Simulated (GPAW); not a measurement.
# Te2Pd (Merenskyite) (P-3m1) in GPAW: single point with PBE

Aim: the single point of Te2Pd (Merenskyite) with PBE.

Program: GPAW 26.7.0. These are calculated values, not measurements. Logs are shortened: lines on timing, memory, paths and dates and some standing lists are left out, and cuts for length are marked. The log counts tension as positive stress, the text compression.

## (1) The structure

Symmetry: P-3m1, No. 164, trigonal system. The conventional cell has a = 4.037 Å, b = 4.037 Å, c = 5.126 Å, α = 90.00°, β = 90.00°, γ = 120.00°. Te (site symmetry 3m) has 3 Pd at 2.66 Å as nearest neighbours. Pd (site symmetry -3m) is surrounded by 6 Te at 2.66 Å.

## (2) Single point, PBE

run.py reads:

```python
from ase.dft.bandgap import bandgap
from ase.io import read, write
from ase.units import GPa
from gpaw import GPAW, PW

atoms = read('Te2Pd.xyz')

calc = GPAW(mode=PW(1200),
            xc='PBE',
            kpts={'size': (6, 6, 4), 'gamma': True},
            occupations={'name': 'fermi-dirac', 'width': 0.05},
            nbands=26,
            convergence={'density': 1e-05, 'energy': 1e-05},
            maxiter=75,
            txt='gpaw.txt')
atoms.calc = calc
energy = atoms.get_potential_energy()
forces = atoms.get_forces()
stress = atoms.get_stress()
calc.write('gs.gpw')
write('result.traj', atoms)
print(f'Energy: {energy:.6f} eV')
print('Forces (eV/A):')
print(forces.round(4))
print('Stress (GPa):', (stress / GPa).round(3))
print('Fermi level:', round(calc.get_fermi_level(), 4), 'eV')
print(f'Gap: {bandgap(calc)[0]:.4f} eV, direct: {bandgap(calc, direct=True)[0]:.4f} eV')
```

Te2Pd.xyz reads:

```xyz
3
Lattice="4.0365000000 0.0000000000 0.0000000000 -2.0182500000 3.4957115424 0.0000000000 0.0000000000 0.0000000000 5.1262000000" Properties=species:S:1:pos:R:3 pbc="T T T"
Te     2.0182500002      1.1652371807      3.8446500000
Te    -0.0000000002      2.3304743617      1.2815500000
Pd     0.0000000000      0.0000000000      0.0000000000
```

Potentials or basis: GPAW PAW data sets (gpaw-data 1.2.1), pw.

On the command line:

```console
> OMP_NUM_THREADS=1 python run.py
```

gpaw.txt:

```text
__  _  _
 | _ |_)|_||  |
 |__||  | ||/\| - 26.7.0

Input parameters:
  mode=PW(ecut=1200.0),
  convergence={'density': 1e-05, 'energy': 1e-05},
  kpts=MonkhorstPack(size=(6, 6, 4), gamma=True),
  maxiter=75,
  nbands=26,
  occupations=Occupations(name='fermi-dirac', width=0.05),
  xc=XC(name='PBE')

Diagonalizing LCAO Hamiltonian
Converting LCAO to pw mode

             Te

         Te

       Pd

Atoms  # Å, Bohr magnetons
|   | symbol |         x |        y |        z |    initial magnetic moments |
|---|--------|-----------|----------|----------|-----------------------------|
| 0 |     Te |  2.018250 | 1.165237 | 3.844650 | ( 0.0000,  0.0000,  0.0000) |
| 1 |     Te | -0.000000 | 2.330474 | 1.281550 | ( 0.0000,  0.0000,  0.0000) |
| 2 |     Pd |  0.000000 | 0.000000 | 0.000000 | ( 0.0000,  0.0000,  0.0000) |

Unit cell  # Å
| periodic |         x |        y |        z |  lengths |     angles |
|----------|-----------|----------|----------|----------|------------|
|      yes |  4.036500 | 0.000000 | 0.000000 | 4.036500 |  90.000000 |
|      yes | -2.018250 | 3.495712 | 0.000000 | 4.036500 |  90.000000 |
|      yes |  0.000000 | 0.000000 | 5.126200 | 5.126200 | 120.000000 |

Number of symmetries: 12
Symmetry operations  # r_c * U_cc + t_c -> r_c
|    | kind |            matrix            |
|----|------|------------------------------|
|  0 |  σ   |  1, 1, 0,  0,-1, 0,  0, 0, 1 |
|  1 |  S6  |  1, 1, 0, -1, 0, 0,  0, 0,-1 |
|  2 |  E   |  1, 0, 0,  0, 1, 0,  0, 0, 1 |
|  3 |  C2  |  1, 0, 0, -1,-1, 0,  0, 0,-1 |
|  4 |  C2  |  0, 1, 0,  1, 0, 0,  0, 0,-1 |
|  5 |  C3  |  0, 1, 0, -1,-1, 0,  0, 0, 1 |
|  6 |  S6  |  0,-1, 0,  1, 1, 0,  0, 0,-1 |
|  7 |  σ   |  0,-1, 0, -1, 0, 0,  0, 0, 1 |
|  8 |  σ   | -1, 0, 0,  1, 1, 0,  0, 0, 1 |
|  9 |  i   | -1, 0, 0,  0,-1, 0,  0, 0,-1 |
| 10 |  C3  | -1,-1, 0,  1, 0, 0,  0, 0, 1 |
| 11 |  C2  | -1,-1, 0,  0, 1, 0,  0, 0,-1 |

BZ-sampling:
  Number of BZ points: 144
  Number of IBZ points: 24

  Monkhorst-Pack size: [6, 6, 4]
  Monkhorst-Pack shift: [0.08333333333333333, 0.08333333333333333, 0.125]

K-points  # in reciprocal-cell coordinates
|     |                                coordinates |     weight |
|-----|--------------------------------------------|------------|
|   0 | (  0.00000000,   0.00000000,   0.00000000) | 0.00694444 |
|   1 | (  0.00000000,   0.00000000,   0.25000000) | 0.01388889 |
|   2 | (  0.00000000,   0.00000000,   0.50000000) | 0.00694444 |
|   3 | (  0.16666667,   0.00000000,  -0.25000000) | 0.04166667 |
|   4 | (  0.16666667,   0.00000000,   0.00000000) | 0.04166667 |
|   5 | (  0.16666667,   0.00000000,   0.25000000) | 0.04166667 |
|   6 | (  0.16666667,   0.00000000,   0.50000000) | 0.04166667 |
|   7 | (  0.33333333,  -0.16666667,   0.00000000) | 0.04166667 |
|   8 | (  0.33333333,  -0.16666667,   0.25000000) | 0.08333333 |
|   9 | (  0.33333333,  -0.16666667,   0.50000000) | 0.04166667 |
| ... |                                            |            |
|  23 | (  0.50000000,   0.50000000,   0.50000000) | 0.02083333 |

Plane wave coefficients: 6857
Cutoff: 1200.0 eV

Spin-components: 1 (collinear spins)
Bands:           26
Projectors:      16
Spin-degeneracy: 2
Datatype:        complex128

Parallelization:
  kpt:    1
  domain: 1
  band:   1

Density:
  Valence electrons: 28.0
  Components: 1
  Grid points: [35 35 42]
  Charge: 0.0  # |e|

Potential:
  Grid points: [35 35 42]

species:
  Te:
    name:    Tellurium
    Z:       52.0
    valence: 6
    core:    46
    charge:  0.0  # [|e|]
    compensation charges:
      type: gauss
      rc: 0.36  # [Å]
      lmax: 2
    cutoffs:
      filter: 2.09  # [Å]
      core: 3.17  # [Å]
    projectors
    | kind |    occ | energy [eV] | rcut [Å] |
    |------|--------|-------------|----------|
    |   5s |  2.000 |     -15.089 |    1.180 |
    |   5p |  4.000 |      -5.955 |    1.196 |
    |    s |        |      12.123 |    1.180 |
    |    p |        |      21.256 |    1.196 |
    |    d |        |       0.000 |    1.238 |

    Using partial waves for Te as LCAO basis

  Pd:
    name:    Palladium
    Z:       46.0
    valence: 16
    core:    30
    charge:  0.0  # [|e|]
    compensation charges:
      type: gauss
      rc: 0.38  # [Å]
      lmax: 2
    cutoffs:
      filter: 2.38  # [Å]
      core: 2.28  # [Å]
    projectors
    | kind |    occ | energy [eV] | rcut [Å] |
    |------|--------|-------------|----------|
    |   5s |  0.000 |      -3.315 |    1.228 |
    |   4p |  6.000 |     -51.209 |    1.360 |
    |   5p |  0.000 |      -0.314 |    1.360 |
    |   4d | 10.000 |      -4.047 |    1.228 |
    |    s |        |      23.896 |    1.228 |
    |    d |        |      23.165 |    1.228 |

    Using partial waves for Pd as LCAO basis

Reference energy: -506808.857586  # eV

eigensolver:
  PPCG
  Converge bands: occupied
  niter=2

density mixing:
  MSR1-Mixer
  Pratt-step length: 0.05
  Maximum mixing coefficient: 0.75
  Old densities: 10
  SVD Regularization: 0.005
  Good broyden scale: 1.0
  Trust region scale: 1.0
  Backstep threshold: 4.0
  History deletion threshold: 6.0
  Fourier metric: weight=20.0, sigma=0.015

occupation numbers:
  Fermi-Dirac:
    width: 0.0500  # eV

poisson solver:
  ecut: 9600.0  # eV

xc functional:
  name: PBE with 2 nearest neighbor stencil

convergence criteria:
- Maximum integral of absolute [dens]ity change: 1e-05 electrons / valence electron
- Maximum [total energy] change in last 3 cyles: 1e-05 eV / valence electron
- Maximum integral of absolute [eigenst]ate change: 4e-08 eV^2 / valence electron
maximum number of iterations: 75

SCF iterations
|iter     | |      energy | eigst |  dens |
|---------|-|-------------|-------|-------|
|iter:   1| |  -14.320067 | +0.46 |       |
|iter:   2| |  -12.628523 | -1.38 | -0.86 |
|iter:   3| |  -11.255715 | -1.03 | -1.01 |
|iter:   4| |  -11.213144 | -2.52 | -1.46 |
|iter:   5| |  -11.182628 | -2.71 | -1.63 |
|iter:   6| |  -11.181137 | -4.08 | -2.27 |
|iter:   7| |  -11.181068 | -4.87 | -2.80 |
|iter:   8| |  -11.181075c| -5.83 | -3.45 |
|iter:   9| |  -11.181075c| -6.95 | -4.07 |
|iter:  10| |  -11.181075c| -7.92c| -4.59 |
|iter:  11| |  -11.181075c| -8.09c| -5.26c|

Converged in 11 steps
Energy contributions relative to reference atoms: (reference = -506808.857586)

Energy contributions:
  Kinetic:          15.434339
  Coulomb:         -18.284687
  Zero:              0.084725
  External:          0.000000
  Xc:               -8.408103
  Entropy:          -0.014697
  Spinorbit:         0.000000
  ----------------------------
  Free energy:     -11.188423
  Extrapolated:    -11.181075

dipole moment: (-6.015334, -10.418863, -15.278485)  # |e|*Ang

Fermi level: 8.283
Eigenvalues  # (at kpt = [0.000, 0.000, 0.000])
| band index |      eig [eV] | occ [0-2] |
|------------|---------------|-----------|
|          0 |       -43.009 |     2.000 |
|        ... |               |           |
|          5 |         1.948 |     2.000 |
|          6 |         2.740 |     2.000 |
|          7 |         2.740 |     2.000 |
|          8 |         4.531 |     2.000 |
|          9 |         4.531 |     2.000 |
|         10 |         5.806 |     2.000 |
[... 8 lines left out ...]
|         19 |        14.531 |     0.000 |
|         20 |        17.778 |     0.000 |
|        ... |               |           |
|         25 |        18.927 |     0.000 |

No gap
No difference between direct/indirect transitions

Forces  # eV/Ang
|       x |        y |        z |
|---------|----------|----------|
| 0.00000 | -0.00000 | -0.91377 |  # Te   0
| 0.00000 | -0.00000 |  0.91377 |  # Te   1
| 0.00000 |  0.00000 |  0.00000 |  # Pd   2

Stress tensor  # eV/Ang^3
|         x |         y |         z |
|-----------|-----------|-----------|
| -0.040874 | -0.000000 |  0.000000 |
| -0.000000 | -0.040874 | -0.000000 |
|  0.000000 | -0.000000 | -0.034476 |

# Writing to gs.gpw (mode='')
```

Wall time 48 s (1 thread of Intel Xeon 6975P-C (Granite Rapids), shared host); peak memory 0.32 GiB.

Results:

```yaml
Free_energy: -11.1884 eV
Pressure: 6.2 GPa
Largest_force: 0.914 eV/Å
Band_gap_on_the_k_mesh: none (metal or under the smearing width)
```

Forces in eV/Å, atoms in the order of the input:
```
Te   0.000  0.000 -0.914
Te   0.000  0.000  0.914
Pd   0.000  0.000  0.000
```

Levels at points of the mesh, in eV from the Fermi level:
```
           k point  band 10  band 11  band 12  band 13  band 14  band 15  band 16  band 17  band 18  band 19
(0.00, 0.00, 0.00)    -3.75    -2.48    -0.30    -0.30     0.76     0.76     1.67     2.92     5.18     6.25
(0.00, 0.00, 0.50)    -3.78    -1.99    -0.96    -0.94    -0.94     1.77     1.77     4.49     5.31     5.31
(0.50, 0.50, 0.00)    -3.58    -3.47    -3.35    -3.07    -2.57     0.06     2.29     3.66     5.82     6.19
(0.50, 0.50, 0.50)    -3.60    -3.47    -3.13    -2.39    -0.45     0.32     1.18     4.70     5.10     6.93
```

Caveat: the cell's inner coordinates are idealised or old, which leaves forces on the atoms. The run has no spin-orbit coupling, so splittings on Te are missing.
